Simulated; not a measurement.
# BaY2ZnO5: further runs on the relaxed cell

The task here is to estimate one member of a computed series from the others.

Computed with an electronic-structure code (DFT PBE, scalar-relativistic, plane waves, PAW, unless a step's input says otherwise).

## The starting structure

Symmetry: Pnma, No. 62, orthorhombic system. The conventional cell has a = 12.408 Å, b = 5.745 Å, c = 7.139 Å, α = 90.00°, β = 90.00°, γ = 90.00°. Around Ba (site symmetry m) lie 9 O at 2.72 to 3.13 Å. Y (site symmetry m) has 7 O at 2.31 to 2.37 Å as nearest neighbours. Y (site symmetry m) is surrounded by 7 O at 2.30 to 2.41 Å. Around Zn (site symmetry m) lie 5 O at 2.00 to 2.15 Å. Around O (site symmetry m) lie 1 Zn at 2.00 Å and 2 Y at 2.34 to 2.41 Å and 3 Ba at 2.72 to 2.87 Å. O (site symmetry 1) is surrounded by 1 Zn at 2.15 Å and 3 Y at 2.36 to 2.39 Å and 2 Ba at 2.90 to 3.04 Å. Around O (site symmetry 1) lie 1 Zn at 2.04 Å and 3 Y at 2.30 to 2.37 Å.

Structure file:

```xyz
36
Lattice="12.4077 0.0000 0.0000 0.0000 5.7451 0.0000 0.0000 0.0000 7.1390" Properties=species:S:1:pos:R:3 pbc="T T T"
Ba    4.9478    1.4363    4.1204
Ba    7.4598    4.3088    3.0187
Ba    1.2560    4.3088    0.5509
Ba   11.1517    1.4363    6.5882
Y     7.1268    1.4363    0.7206
Y     5.2809    4.3088    6.4184
Y    11.4847    4.3088    4.2902
Y     0.9230    1.4363    2.8489
Y     9.8262    1.4363    2.7261
Y     2.5815    4.3088    4.4129
Y     8.7853    4.3088    6.2957
Y     3.6224    1.4363    0.8434
Zn    1.8566    1.4363    5.7694
Zn   10.5511    4.3088    1.3696
Zn    4.3472    4.3088    2.1999
Zn    8.0605    1.4363    4.9391
O     7.4405    1.4363    3.0429
O     4.9672    4.3088    4.0962
O    11.1710    4.3088    6.6124
O     1.2367    1.4363    0.5267
O     3.4188    0.0045    6.1191
O     8.9888    2.8771    1.0199
O     2.7850    5.7406    2.5496
O     9.6227    2.8680    4.5894
O     8.9888    5.7406    1.0199
O     3.4188    2.8680    6.1191
O     9.6227    0.0045    4.5894
O     2.7850    2.8771    2.5496
O     0.8200    2.8624    4.7348
O    11.5877    5.7349    2.4042
O     5.3839    2.8827    1.1653
O     7.0238    0.0101    5.9738
O     5.3839    5.7349    1.1653
O     7.0238    2.8624    5.9738
O     0.8200    0.0101    4.7348
O    11.5877    2.8827    2.4042
```

It goes back to an entry of the Materials Project.

This cell was relaxed beforehand with the same method: volume 14.14 Å³/atom, gap on the mesh 3.16 eV.

The first run:

input.yaml

```yaml
crystal:
  lattice:
    - [12.4076815018, 0.0, 0.0]
    - [0.0, 5.745070421, 0.0]
    - [0.0, 0.0, 7.1390346405]
  atoms:
    - { symbol: Ba, position: [0.3987720823, 0.25, 0.5771625555] }
    - { symbol: Ba, position: [0.6012279177, 0.75, 0.4228374445] }
    - { symbol: Ba, position: [0.1012279177, 0.75, 0.0771625555] }
    - { symbol: Ba, position: [0.8987720823, 0.25, 0.9228374445] }
    - { symbol: "Y", position: [0.5743871933, 0.25, 0.1009434324] }
    - { symbol: "Y", position: [0.4256128067, 0.75, 0.8990565676] }
    - { symbol: "Y", position: [0.9256128067, 0.75, 0.6009434324] }
    - { symbol: "Y", position: [0.0743871933, 0.25, 0.3990565676] }
    - { symbol: "Y", position: [0.7919446115, 0.25, 0.3818638365] }
    - { symbol: "Y", position: [0.2080553885, 0.75, 0.6181361635] }
    - { symbol: "Y", position: [0.7080553885, 0.75, 0.8818638365] }
    - { symbol: "Y", position: [0.2919446115, 0.25, 0.1181361635] }
    - { symbol: Zn, position: [0.1496347856, 0.25, 0.8081526664] }
    - { symbol: Zn, position: [0.8503652144, 0.75, 0.1918473336] }
    - { symbol: Zn, position: [0.3503652144, 0.75, 0.3081526664] }
    - { symbol: Zn, position: [0.6496347856, 0.25, 0.6918473336] }
    - { symbol: O, position: [0.5996705533, 0.25, 0.4262287095] }
    - { symbol: O, position: [0.4003294467, 0.75, 0.5737712905] }
    - { symbol: O, position: [0.9003294467, 0.75, 0.9262287095] }
    - { symbol: O, position: [0.0996705533, 0.25, 0.0737712905] }
    - { symbol: O, position: [0.2755415349, 0.0007859575, 0.8571376861] }
    - { symbol: O, position: [0.7244584651, 0.5007859575, 0.1428623139] }
    - { symbol: O, position: [0.2244584651, 0.9992140425, 0.3571376861] }
    - { symbol: O, position: [0.7755415349, 0.4992140425, 0.6428623139] }
    - { symbol: O, position: [0.7244584651, 0.9992140425, 0.1428623139] }
    - { symbol: O, position: [0.2755415349, 0.4992140425, 0.8571376861] }
    - { symbol: O, position: [0.7755415349, 0.0007859575, 0.6428623139] }
    - { symbol: O, position: [0.2244584651, 0.5007859575, 0.3571376861] }
    - { symbol: O, position: [0.0660850856, 0.4982353076, 0.6632249505] }
    - { symbol: O, position: [0.9339149144, 0.9982353076, 0.3367750495] }
    - { symbol: O, position: [0.4339149144, 0.5017646924, 0.1632249505] }
    - { symbol: O, position: [0.5660850856, 0.0017646924, 0.8367750495] }
    - { symbol: O, position: [0.4339149144, 0.9982353076, 0.1632249505] }
    - { symbol: O, position: [0.5660850856, 0.4982353076, 0.8367750495] }
    - { symbol: O, position: [0.0660850856, 0.0017646924, 0.6632249505] }
    - { symbol: O, position: [0.9339149144, 0.5017646924, 0.3367750495] }
basis:
  ecutwfc: 420
kpoints:
  mp_grid: { grid: [2, 4, 4] }
hamiltonian:
  xc: pbesol
scf:
  occupations: { method: gaussian, width: 0.02 }
output:
  forces: true
  stress: true
  eigenvalues: true
relax:
  adjacent_minimum: "off"
  f_tol: 0.005
  max_steps: 50
  cell: { stress_tol: 0.05 }
```

The run is started by

```console
dft run input.yaml --threads 8 --pin off --max-ram 22528MiB --backend cpu --events-out ev --progress --plain --runs-dir out
```

Among the steps run: The cell under PBEsol; The cell under PBE+D3(BJ); The cell under LDA; Relaxing with r2SCAN.

One table of the session follows, with a row left open; its other results are not shown here.

It belongs to the step «One structure, several functionals». 

```
functional   a (Å)  b (Å)  c (Å)  volume (Å³/atom)  gap on the mesh (eV)
       PBE  12.408  5.745  7.139             14.14                  3.16
    PBEsol  12.244  5.670  7.028             13.55                  3.11
PBE+D3(BJ)       ?      ?      ?                 ?                     ?
       LDA  12.126  5.617  6.949             13.15                  3.12
    r2SCAN  12.328  5.710  7.073             13.83                  3.67
```

**Question.** Estimate the row for PBE+D3(BJ).

As computed: a (Å): 12.320; b (Å): 5.708; c (Å): 7.073; volume (Å³/atom): 13.82; gap on the mesh (eV): 3.18. In the column «a (Å)» it lies between PBEsol (12.244) and r2SCAN (12.328).

Wall times with 36 atoms in the input, where recorded: PBE cell relaxation, 4 min; PBE+D3(BJ) cell relaxation, 4 min; PBEsol cell relaxation, 4.1 min; LDA cell relaxation, 4.7 min; r2SCAN cell relaxation, 6.1 min. They ran on 8 threads of Arm Neoverse V2. The times give a sense of scale, and aren't a controlled comparison. The hosts were shared, and the program was a development build.
